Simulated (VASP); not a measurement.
# CaS (Oldhamite) (Fm-3m) in VASP: a series of runs

Aim: see how the results for CaS (Oldhamite) move with the level of theory and the settings. Levels: HSE06, HSE03, PBE0, LDA. Tasks: band structure, G0W0 quasiparticle levels.

Everything below comes from runs of VASP 6.6.1. Logs are shortened: lines on timing, memory, paths and dates and some standing lists are left out, and cuts for length are marked.

## 1. The structure

It takes space group Fm-3m (No. 225, cubic). Conventional cell: a = 5.686 Å, b = 5.686 Å, c = 5.686 Å, α = 90.00°, β = 90.00°, γ = 90.00°. Ca (site symmetry m-3m) is surrounded by 6 S at 2.84 Å. S (site symmetry m-3m) has 6 Ca at 2.84 Å as nearest neighbours.

## 2. Band structure, HSE06

POSCAR reads:

```
CaS
1.0
    0.0000000000      2.8430000000      2.8430000000
    2.8430000000      0.0000000000      2.8430000000
    2.8430000000      2.8430000000      0.0000000000
Ca S
1 1
Direct
    0.0000000000      0.0000000000      0.0000000000
    0.5000000000      0.5000000000      0.5000000000
```

INCAR.step1 reads:

```
PREC = Accurate ; ENCUT = 520
EDIFF = 1E-5 ; ISMEAR = 0
SIGMA = 0.02 ; LREAL = False
LASPH = True ; NELM = 60
ALGO = Normal ; ISIF = 2
LWAVE = True ; LCHARG = False
NBANDS = 15 ; GGA = PE
KPAR = 4
```

INCAR.step2 reads:

```
PREC = Accurate ; ENCUT = 520
EDIFF = 1E-6 ; ISMEAR = 0
SIGMA = 0.02 ; LREAL = False
LASPH = True ; NELM = 60
ALGO = Normal ; ISIF = 2
LWAVE = False ; LCHARG = False
GGA = PE ; LHFCALC = True
HFSCREEN = 0.2 ; PRECFOCK = Fast
NBANDS = 15 ; ISTART = 1
KPAR = 4
```

KPOINTS reads:

```
regular mesh
0
Gamma
  6 6 6
```

KPOINTS_OPT reads:

```
path GXWKGLUWLK,UX
8
line-mode
reciprocal
 0.0000000000  0.0000000000  0.0000000000  G
 0.5000000000  0.0000000000  0.5000000000  X

 0.5000000000  0.0000000000  0.5000000000  X
 0.5000000000  0.2500000000  0.7500000000  W

 0.5000000000  0.2500000000  0.7500000000  W
 0.3750000000  0.3750000000  0.7500000000  K

 0.3750000000  0.3750000000  0.7500000000  K
 0.0000000000  0.0000000000  0.0000000000  G

 0.0000000000  0.0000000000  0.0000000000  G
 0.5000000000  0.5000000000  0.5000000000  L

 0.5000000000  0.5000000000  0.5000000000  L
 0.6250000000  0.2500000000  0.6250000000  U

 0.6250000000  0.2500000000  0.6250000000  U
 0.5000000000  0.2500000000  0.7500000000  W

 0.5000000000  0.2500000000  0.7500000000  W
 0.5000000000  0.5000000000  0.5000000000  L

 0.5000000000  0.5000000000  0.5000000000  L
 0.3750000000  0.3750000000  0.7500000000  K

 0.6250000000  0.2500000000  0.6250000000  U
 0.5000000000  0.0000000000  0.5000000000  X
```

Potentials or basis: VASP PAW PBE potentials, release 64 (Ca_sv, S).

Launch:

```console
> cat potpaw_PBE.64/Ca_sv/POTCAR potpaw_PBE.64/S/POTCAR > POTCAR
> cp INCAR.step1 INCAR
> mpirun -np 4 vasp_std > vasp.out
> cp INCAR.step2 INCAR
> mpirun -np 4 vasp_std > vasp.out
```

OUTCAR:

```text
PREC = Accurate
   ENCUT = 520
   EDIFF = 1E-6
   ISMEAR = 0
   LREAL = False
   LASPH = True
   NELM = 60
   ISIF = 2
   GGA = PE
   LHFCALC = True
   HFSCREEN = 0.2
   PRECFOCK = Fast
   ISTART = 1

 ion  position               nearest neighbor table
   1  0.000  0.000  0.000-   2 2.84   2 2.84   2 2.84   2 2.84   2 2.84   2 2.84
   2  0.500  0.500  0.500-   1 2.84   1 2.84   1 2.84   1 2.84   1 2.84   1 2.84

  LATTYP: Found a face centered cubic cell.
 ALAT       =     5.6860000000

  Lattice vectors:

 A1 = (   0.0000000000,   2.8430000000,   2.8430000000)
 A2 = (   2.8430000000,   0.0000000000,   2.8430000000)
 A3 = (   2.8430000000,   2.8430000000,   0.0000000000)

Analysis of symmetry for initial positions (statically):
=====================================================================
 Subroutine PRICEL returns:
 Original cell was already a primitive cell.

 Routine SETGRP: Setting up the symmetry group for a
 face centered cubic supercell.

 Subroutine GETGRP returns: Found 48 space group operations
 (whereof 48 operations were pure point group operations)
 out of a pool of 48 trial point group operations.

The static configuration has the point symmetry O_h .

Analysis of symmetry for dynamics (positions and initial velocities):
=====================================================================
 Subroutine PRICEL returns:
 Original cell was already a primitive cell.

 Routine SETGRP: Setting up the symmetry group for a
 face centered cubic supercell.

 Subroutine GETGRP returns: Found 48 space group operations
 (whereof 48 operations were pure point group operations)
 out of a pool of 48 trial point group operations.

The dynamic configuration has the point symmetry O_h .

 Subroutine INISYM returns: Found 48 space group operations
 (whereof 48 operations are pure point group operations),
 and found     1 'primitive' translations

----------------------------------------------------------------------------------------

                                     Primitive cell

  volume of cell :      45.9579

  direct lattice vectors                    reciprocal lattice vectors
     0.000000000  2.843000000  2.843000000    -0.175870559  0.175870559  0.175870559
     2.843000000  0.000000000  2.843000000     0.175870559 -0.175870559  0.175870559
     2.843000000  2.843000000  0.000000000     0.175870559  0.175870559 -0.175870559

  length of vectors
     4.020609158  4.020609158  4.020609158     0.304616744  0.304616744  0.304616744

  position of ions in fractional coordinates (direct lattice)
     0.000000000  0.000000000  0.000000000
     0.500000000  0.500000000  0.500000000

  ion indices of the primitive-cell ions
   primitive index   ion index
                 1           1
                 2           2

----------------------------------------------------------------------------------------

 KPOINTS: regular mesh

Automatic generation of k-mesh.
 Grid dimensions read from file:
 generate k-points for:    6    6    6

 Generating k-lattice:

  Cartesian coordinates                     Fractional coordinates (reciprocal lattice)
    -0.029311760  0.029311760  0.029311760     0.166666667  0.000000000  0.000000000
     0.029311760 -0.029311760  0.029311760     0.000000000  0.166666667  0.000000000
     0.029311760  0.029311760 -0.029311760     0.000000000  0.000000000  0.166666667

  Length of vectors
     0.050769457  0.050769457  0.050769457

  Shift w.r.t. Gamma in fractional coordinates (k-lattice)
     0.000000000  0.000000000  0.000000000

 Subroutine IBZKPT returns following result:
 ===========================================

 Found     16 irreducible k-points:

 Following reciprocal coordinates:
            Coordinates               Weight
  0.000000  0.000000  0.000000      1.000000
  0.166667  0.000000  0.000000      8.000000
  0.333333  0.000000  0.000000      8.000000
  0.500000  0.000000  0.000000      4.000000
  0.166667  0.166667  0.000000      6.000000
  0.333333  0.166667  0.000000     24.000000
[... 8 lines left out ...]
 -0.333333  0.333333  0.166667     24.000000
 -0.333333  0.500000  0.166667     12.000000
   k-points           NKPTS =     16   k-points in BZ     NKDIM =    216   number of bands    NBANDS=     15
   number of dos      NEDOS =    301   number of ions     NIONS =      2
   total plane-waves  NPLWV =  27000
   dimension x,y,z NGX =    30 NGY =   30 NGZ =   30
   dimension x,y,z NGXF=    60 NGYF=   60 NGZF=   60
   ions per type =               1   1
   NGX,Y,Z   is equivalent  to a cutoff of  12.40, 12.40, 12.40 a.u.
   NGXF,Y,Z  is equivalent  to a cutoff of  24.81, 24.81, 24.81 a.u.
 SYSTEM =  unknown system
   PREC   = accura    normal or accurate (medium, high low for compatibility)
   ISTART =      1    job   : 0-new  1-cont  2-samecut
   ICHARG =      0    charge: 1-file 2-atom 10-const
   ISPIN  =      1    spin polarized calculation?
   LNONCOLLINEAR =      F non collinear calculations
   LSORBIT =      F    spin-orbit coupling
   LASPH  =      T    aspherical Exc in radial PAW
   ENCUT  =  520.0 eV  38.22 Ry    6.18 a.u.   7.48  7.48  7.48*2*pi/ulx,y,z
   NELM   =     60;   NELMIN=  2; NELMDL=  0     # of ELM steps
   EDIFF  = 0.1E-05   stopping-criterion for ELM
   LREAL  =      F    real-space projection
   EDIFFG = 0.1E-04   stopping-criterion for IOM
   NSW    =      0    number of steps for IOM
   IBRION =     -1    ionic relax: 0-MD 1-quasi-New 2-CG
   NFREE  =      0    steps in history (QN), initial steepest desc. (CG)
   ISIF   =      2    stress and relaxation
   ISYM   =      3    0-nonsym 1-usesym 2-fastsym
   POTIM  = 0.5000    time-step for ionic-motion
   TEBEG  =    0.0;   TEEND  =   0.0 temperature during run
   PSTRESS=    0.0 pullay stress
   NELECT =      16.0000    total number of electrons
   NUPDOWN=      -1.0000    fix difference up-down
   EMIN   =  10.00;   EMAX   =-10.00  energy-range for DOS
   EFERMI =   0.00;   METHOD = LEGACY
   ISMEAR =     0;   SIGMA  =   0.02  broadening in eV -4-tet -1-fermi 0-gaus
   EFERMI_NEDOS =   21; number of points for ismear=-14 and -15
   IALGO  =     38    algorithm
   IMIX   =      1    mixing-type and parameters
     AMIX     =   0.40;   BMIX     =  1.00
     AMIX_MAG =   1.60;   BMIX_MAG =  1.00
  volume/ion in A,a.u.               =      22.98       155.07
  Fermi-wavevector in a.u.,A,eV,Ry     =   1.151670  2.176340 18.045996  1.326343
  Thomas-Fermi vector in A             =   2.288326
   LORBIT       =      0    0 simple, 1 ext, 2 COOP (PROOUT), +10 PAW based schemes
   GGA     = PE    functional components
   LHFCALC =     T    Hartree Fock is set to
   PRECFOCK=fast      Normal, Fast or Accurate (Low or Medium for compatibility)
   ENCUT4O =  -1.0   cutoff for four orbital integrals eV
   NKREDX  =     1    reduce k-point grid by
   NKREDY  =     1    reduce k-point grid by
   NKREDZ  =     1    reduce k-point grid by
   AEXX    =    0.2500 exact exchange contribution
   HFSCREEN=    0.2000 screening length (either q_TF or 0.3 A-1)
   HFSCREENC=   0.2000 screening length for correlation (either q_TF or 0.3 A-1)
   ENCUTFOCK=  -1.0 apply spherical cutoff to Coloumb kernel
   IVDW    =     0    specifies the selected vdW correction
   LEPSILON=     F    determine dielectric tensor
   LRPA    =     F    only Hartree local field effects (RPA)
 non-spin polarized calculation
 Gauss-broadening in eV      SIGMA  =   0.02
  energy-cutoff  :      520.00
  volume of cell :       45.96
 maximum number of plane-waves:      1258
 NGX is ok and might be reduce to    30
  NGX = 18; NGY = 18; NGZ = 18

 number of electron      16.0000004 magnetization

 Free energy of the ion-electron system (eV)
  ---------------------------------------------------
  ext. energy  EPLUGINS =         0.00000000
  ---------------------------------------------------
  free energy    TOTEN  =       -11.67924239 eV

  energy without entropy =      -11.67924239  energy(sigma->0) =      -11.67924239

 E-fermi :   2.2530     XC(G=0):  -7.7538

 val. band max:        2.1205384182   @ k =   0.0000   0.0000   0.0000
 cond. band min:       5.5311563081   @ k =   0.5000   0.5000   0.0000
 fundamental gap:      3.4106178898
 Fermi energy:         2.2529768983

 k-point     1 :       0.0000    0.0000    0.0000
  band No.  band energies     occupation
      1     -40.0436      2.00000
      2     -19.5507      2.00000
      3     -19.5507      2.00000
      4     -19.5507      2.00000
      5     -10.4106      2.00000
      6       2.1205      2.00000
      7       2.1205      2.00000
      8       2.1205      2.00000
      9       7.3473      0.00000
     10       7.6204      0.00000
     11       7.6204      0.00000
     12       7.6204      0.00000
     13       8.2974      0.00000
     14       8.2974      0.00000
     15      14.0934      0.00000

 k-point     2 :       0.1667    0.0000    0.0000
  band No.  band energies     occupation
      1     -40.0405      2.00000
      2     -19.5997      2.00000
      3     -19.5535      2.00000
      4     -19.5535      2.00000
      5     -10.1991      2.00000
      6       1.0081      2.00000
      7       1.7423      2.00000
      8       1.7423      2.00000
      9       7.5306      0.00000
     10       8.0618      0.00000
     11       8.0618      0.00000
     12       8.6942      0.00000
     13       9.0465      0.00000
     14       9.0465      0.00000
     15      14.5161      0.00000

 k-point     3 :       0.3333    0.0000    0.0000
  band No.  band energies     occupation
      1     -40.0343      2.00000
      2     -19.6945      2.00000
      3     -19.5592      2.00000
      4     -19.5592      2.00000
      5      -9.7395      2.00000
      6      -0.6035      2.00000
      7       1.1405      2.00000
      8       1.1405      2.00000
      9       7.8132      0.00000
     10       9.1418      0.00000
     11       9.1418      0.00000
     12      10.2170      0.00000
     13      10.7155      0.00000
     14      10.7155      0.00000
     15      13.9199      0.00000
[... 199 lines left out ...]
 k-point    15 :      -0.3333    0.3333    0.1667
  band No.  band energies     occupation
      1     -40.0281      2.00000
      2     -19.6823      2.00000
      3     -19.6253      2.00000
      4     -19.5898      2.00000
      5      -9.5433      2.00000
      6      -0.4414      2.00000
      7       0.3073      2.00000
      8       0.7684      2.00000
      9       8.3513      0.00000
     10       8.5148      0.00000
     11      10.1164      0.00000
     12      10.4347      0.00000
     13      10.5708      0.00000
     14      12.2731      0.00000
     15      13.1425      0.00000

 k-point    16 :      -0.3333    0.5000    0.1667
  band No.  band energies     occupation
      1     -40.0270      2.00000
      2     -19.6670      2.00000
      3     -19.6254      2.00000
      4     -19.6130      2.00000
      5      -9.5968      2.00000
      6      -0.1793      2.00000
      7       0.5717      2.00000
      8       0.6081      2.00000
      9       6.9722      0.00000
     10       9.4509      0.00000
     11       9.6014      0.00000
     12      10.3280      0.00000
     13      10.7788      0.00000
     14      11.4514      0.00000
     15      13.6530      0.00000

------------------------ aborting loop because EDIFF is reached ----------------------------------------

  FORCE on cell =-STRESS in cart. coord.  units (eV):
  Direction    XX          YY          ZZ          XY          YZ          ZX
  --------------------------------------------------------------------------------------
  -------------------------------------------------------------------------------------
  Total        0.1609160      0.1609160      0.1609160     -0.0000000      0.0000000      0.0000000
  in kB        5.6098223      5.6098223      5.6098223     -0.0000000      0.0000000      0.0000000
  external PRESSURE =       5.6098223 kB  Pullay stress =       0.0000000 kB

 VOLUME and BASIS-vectors are now :
 -----------------------------------------------------------------------------
  energy-cutoff  :      520.00
  volume of cell :       45.96
      direct lattice vectors                 reciprocal lattice vectors
     0.000000000  2.843000000  2.843000000    -0.175870559  0.175870559  0.175870559
     2.843000000  0.000000000  2.843000000     0.175870559 -0.175870559  0.175870559
     2.843000000  2.843000000  0.000000000     0.175870559  0.175870559 -0.175870559

 POSITION                                       TOTAL-FORCE (eV/Angst)
 -----------------------------------------------------------------------------------
      0.00000      0.00000      0.00000         0.000000      0.000000      0.000000
      2.84300      2.84300      2.84300        -0.000000      0.000000     -0.000000
 -----------------------------------------------------------------------------------
    total drift:                               -0.000000     -0.000000     -0.000000

  FREE ENERGIE OF THE ION-ELECTRON SYSTEM (eV)
  ---------------------------------------------------
  free  energy   TOTEN  =       -11.6792423906 eV

  energy  without entropy=      -11.6792423906  energy(sigma->0) =      -11.67924239
```

Wall time 20 min (4 MPI ranks of Intel Xeon Platinum 8375C at 2.90GHz (Ice Lake), shared host); peak memory 0.34 GiB.

What came out:

- Free energy: -11.6792 eV
- Pressure: 0.6 GPa
- Band gap on the k mesh: 3.41 eV, indirect (least direct gap 4.32 eV)
- Band gap along the path: 3.41 eV, indirect (least direct gap 4.32 eV)

Levels at the corners of the path, in eV from the valence-band top:
```
point  band 5  band 6  band 7  band 8  band 9  band 10  band 11  band 12
    Γ  -12.53    0.00    0.00    0.00    5.23     5.50     5.50     5.50
    X  -11.82   -2.56   -0.91   -0.91    3.41     7.16     7.18     8.55
    X  -11.82   -2.56   -0.91   -0.91    3.41     7.16     7.18     8.55
    W  -11.68   -1.98   -1.98   -1.69    6.17     6.17     7.40     8.15
    W  -11.68   -1.98   -1.98   -1.69    6.17     6.17     7.40     8.15
    K  -11.70   -2.27   -2.05   -1.12    4.85     7.94     7.96     8.20
    K  -11.70   -2.27   -2.05   -1.12    4.85     7.94     7.96     8.20
    Γ  -12.53    0.00    0.00    0.00    5.23     5.50     5.50     5.50
    Γ  -12.53    0.00    0.00    0.00    5.23     5.50     5.50     5.50
    L  -11.61   -3.41   -1.23   -1.23    6.21     7.70     7.94     7.94
    L  -11.61   -3.41   -1.23   -1.23    6.21     7.70     7.94     7.94
    U  -11.70   -2.27   -2.05   -1.12    4.85     7.94     7.96     8.20
    U  -11.70   -2.27   -2.05   -1.12    4.85     7.94     7.96     8.20
    W  -11.68   -1.98   -1.98   -1.69    6.17     6.17     7.40     8.15
    W  -11.68   -1.98   -1.98   -1.69    6.17     6.17     7.40     8.15
    L  -11.61   -3.41   -1.23   -1.23    6.21     7.70     7.94     7.94
    L  -11.61   -3.41   -1.23   -1.23    6.21     7.70     7.94     7.94
    K  -11.70   -2.27   -2.05   -1.12    4.85     7.94     7.96     8.20
    U  -11.70   -2.27   -2.05   -1.12    4.85     7.94     7.96     8.20
    X  -11.82   -2.56   -0.91   -0.91    3.41     7.16     7.18     8.55
```

Caveat: the PAW data sets were made with another functional, which shifts forces and pressure a little.

## 3. Band structure, HSE03

POSCAR is that of step 2.

INCAR.step1 is that of step 2.

Edit INCAR.step2 of step 2 so:

```diff
@@ -7,3 +7,3 @@
 GGA = PE ; LHFCALC = True
-HFSCREEN = 0.2 ; PRECFOCK = Fast
+HFSCREEN = 0.3 ; PRECFOCK = Fast
 NBANDS = 15 ; ISTART = 1
```

KPOINTS is that of step 2.

KPOINTS_OPT is that of step 2.

Potentials or basis: VASP PAW PBE potentials, release 64 (Ca_sv, S).

Launch:

```console
> cat potpaw_PBE.64/Ca_sv/POTCAR potpaw_PBE.64/S/POTCAR > POTCAR
> cp INCAR.step1 INCAR
> mpirun -np 4 vasp_std > vasp.out
> cp INCAR.step2 INCAR
> mpirun -np 4 vasp_std > vasp.out
```

Run time: 20 min. Hardware: 4 MPI ranks of Intel Xeon Platinum 8375C at 2.90GHz (Ice Lake), shared host; peak memory 0.34 GiB.

Results (log left out):

| Quantity | Value |
| --- | --- |
| Free energy | -11.4412 eV |
| Pressure | 0.6 GPa |
| Band gap on the k mesh | 3.19 eV, indirect (least direct gap 4.08 eV) |
| Band gap along the path | 3.18 eV, indirect (least direct gap 4.08 eV) |

Levels at the corners of the path, in eV from the valence-band top:
| point | band 5 | band 6 | band 7 | band 8 | band 9 | band 10 | band 11 | band 12 |
| --- | --- | --- | --- | --- | --- | --- | --- | --- |
| Γ | -12.45 | 0.00 | 0.00 | 0.00 | 5.01 | 5.24 | 5.24 | 5.24 |
| X | -11.74 | -2.50 | -0.89 | -0.89 | 3.18 | 6.91 | 6.91 | 8.27 |
| X | -11.74 | -2.50 | -0.89 | -0.89 | 3.18 | 6.91 | 6.91 | 8.27 |
| W | -11.61 | -1.93 | -1.93 | -1.66 | 5.91 | 5.91 | 7.14 | 7.87 |
| W | -11.61 | -1.93 | -1.93 | -1.66 | 5.91 | 5.91 | 7.14 | 7.87 |
| K | -11.63 | -2.22 | -2.01 | -1.10 | 4.61 | 7.67 | 7.68 | 7.92 |
| K | -11.63 | -2.22 | -2.01 | -1.10 | 4.61 | 7.67 | 7.68 | 7.92 |
| Γ | -12.45 | 0.00 | 0.00 | 0.00 | 5.01 | 5.24 | 5.24 | 5.24 |
| Γ | -12.45 | 0.00 | 0.00 | 0.00 | 5.01 | 5.24 | 5.24 | 5.24 |
| L | -11.53 | -3.34 | -1.21 | -1.21 | 5.99 | 7.42 | 7.66 | 7.66 |
| L | -11.53 | -3.34 | -1.21 | -1.21 | 5.99 | 7.42 | 7.66 | 7.66 |
| U | -11.63 | -2.22 | -2.01 | -1.10 | 4.61 | 7.67 | 7.68 | 7.92 |
| U | -11.63 | -2.22 | -2.01 | -1.10 | 4.61 | 7.67 | 7.68 | 7.92 |
| W | -11.61 | -1.93 | -1.93 | -1.66 | 5.91 | 5.91 | 7.14 | 7.87 |
| W | -11.61 | -1.93 | -1.93 | -1.66 | 5.91 | 5.91 | 7.14 | 7.87 |
| L | -11.53 | -3.34 | -1.21 | -1.21 | 5.99 | 7.42 | 7.66 | 7.66 |
| L | -11.53 | -3.34 | -1.21 | -1.21 | 5.99 | 7.42 | 7.66 | 7.66 |
| K | -11.63 | -2.22 | -2.01 | -1.10 | 4.61 | 7.67 | 7.68 | 7.92 |
| U | -11.63 | -2.22 | -2.01 | -1.10 | 4.61 | 7.67 | 7.68 | 7.92 |
| X | -11.74 | -2.50 | -0.89 | -0.89 | 3.18 | 6.91 | 6.91 | 8.27 |

Caveat: the PAW data sets were made with another functional, which shifts forces and pressure a little.

[end of part 1 of 2]
